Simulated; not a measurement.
# Ge2Mo: the effect of functional

Ge2Mo:

```xyz
3
Lattice="-1.6377 1.6377 4.0379 1.6377 -1.6377 4.0379 1.6377 1.6377 -4.0379" Properties=species:S:1:pos:R:3 pbc="T T T"
Mo    0.0000    0.0000    0.0000
Ge    0.0000    0.0000    2.7322
Ge    0.0000    0.0000    5.3435
```

The cell comes from a database or a generator and needn't be the stable form of this composition.

The cell isn't the ideal one: volume scaled by 0.96.

Alike in all runs:

| Quantity | Value |
| --- | --- |
| Program | unnamed code |
| Task | single point |
| Potentials or basis | built-in PAW |
| k mesh | 11 × 11 × 11 |
| Occupations | fermi-dirac, width 0.05 eV |
| Spin | no spin polarisation |

Task: One run gave: pressure 5.4 GPa; largest force 0.19 eV/Å. Which functional did it use?
A. LDA
B. r2SCAN
C. PBEsol

Result: C.

| functional | cutoff | pressure (GPa) | largest force (eV/Å) |
| --- | --- | --- | --- |
| LDA | 420 eV (not typed: the program's choice for these potentials) | 1.5 | 0.11 |
| PBEsol | 420 eV (not typed: the program's choice for these potentials) | 5.4 | 0.19 |
| r2SCAN | 500 eV (not typed: the program's choice for these potentials) | 8.1 | 0.14 |

Caveats: the PAW data sets come from PBE, with cores solved anew for the run's functional, which leaves a small shift of forces and pressure.

Runs at the PBE level aren't shown here.

Wall time of the runs with 3 atoms in the input: LDA single point, 8.3 s; PBEsol single point, 8.4 s; r2SCAN single point, 13 s. They ran on one thread of Intel Xeon at 2.3 GHz. Launch command: `dft run input.yaml --threads 1 --pin off --max-ram 3584MiB --backend cpu --events-out ev --progress --plain --runs-dir out`. Each time covers all that its run computed. The hosts were shared, so the times are rough. The program was a development build.
